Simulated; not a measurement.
# Calculated field gradients at the nuclei for K2ThMo3O12 at a changed volume

The cell is a measured structure from the Crystallography Open Database (COD), relaxed with PBE at fixed cell and then changed (volume scaled by 0.95).

Space group C2/c (No. 15); a = 17.3498, b = 11.9371, c = 5.2778 Å, β = 105.76°.

```
site  Wyckoff  site symmetry       x       y       z
   K       8f              1  0.6673  0.8778  0.9229
  Th       4e              2  0.5000  0.3716  0.2500
 Mo7       4e              2  0.5000  0.1427  0.7500
 Mo9       8f              1  0.8430  0.8889  0.6017
 O13       8f              1  0.9257  0.9603  0.8485
 O17       8f              1  0.4257  0.0601  0.5646
 O21       8f              1  0.7746  0.9718  0.3884
 O25       8f              1  0.7929  0.7996  0.7501
 O29       8f              1  0.4575  0.2271  0.9608
 O33       8f              1  0.6093  0.6883  0.6013
```

One atom of each set is listed; the run and its k-mesh use a cell of 36 atoms with edges of 10.53, 10.53, 5.28 Å.

All values are calculated (DFT, PBE, plane waves and PAW, scalar-relativistic, 420 eV cutoff, Γ-centred 3×3×4 k-points, Fermi–Dirac smearing 0.02 eV), not measured.

Conventions: |V_zz| ≥ |V_yy| ≥ |V_xx|, η = (V_xx − V_yy)/V_zz, C_Q = eQV_zz/h.

K-41: I = 3/2, Q = 73.40 mb; 97Mo: I = 5/2, Q = 255.0 mb; 17O: I = 5/2, Q = -25.58 mb. Q values from Pyykkö, Mol. Phys. 116, 1328 (2018).

```csv
site,atoms,first shell,"V_xx, V_yy, V_zz (10²¹ V/m²)",η,C_Q (MHz)
K,4,8 O at 2.63–2.88 Å,"-0.22, -1.11, 1.33",0.67,2.35
Th,2,8 O at 2.29–2.51 Å,"1.27, 17.46, -18.73",0.86,–
Mo7,2,4 O at 1.71–1.80 Å,"-0.018, -2.59, 2.61",0.99,16.1
Mo9,4,4 O at 1.70–1.86 Å; also 3 O at 2.73–3.04 Å,"-0.57, -5.82, 6.39",0.82,39.4
O13,4,"1 Mo at 1.86 Å, 2 Th at 2.41–2.51 Å; also 1 Mo at 2.85 Å","-1.37, -1.92, 3.29",0.17,-2.04
O17,4,1 Mo at 1.71 Å; also 2 K at 2.72–2.74 Å,"0.75, 1.21, -1.96",0.23,1.21
O21,4,"1 Mo at 1.71 Å; also 2 K at 2.63–2.88 Å, 1 Mo at 2.73 Å","0.83, 1.39, -2.21",0.25,1.37
O25,4,1 Mo at 1.70 Å; also 2 K at 2.70–2.74 Å,"0.67, 1.39, -2.07",0.35,1.28
O29,4,"1 Mo at 1.80 Å, 1 Th at 2.29 Å, angle 136°; also 1 K at 2.71 Å","-0.37, -2.65, 3.02",0.75,-1.87
O33,4,"1 Mo at 1.78 Å; also 1 Th at 2.35 Å, 1 K at 2.84 Å","0.067, 2.61, -2.67",0.95,1.65
```

At O13 V_zz points along its shortest bond, to Mo (within 9°).

Th has no stable isotope with a ground-state quadrupole moment in the table, so no C_Q is given.

Spin–orbit coupling is left out, which shifts gradients on Th by tens of per cent. At this changed cell the PBE pressure is 11 GPa. The atoms aren't relaxed in the changed cell (largest force 1.6 eV/Å). Where η is near 1 the sign of V_zz means little.

Hardware: 1 thread of Arm Neoverse V2 (aarch64; 8 cores open to the job, memory cap 3.0 GiB, no GPU), a shared host with a load of 0.1 a core. Wall time 2.7 min, CPU time 2.7 min, peak memory 1.5 GiB.
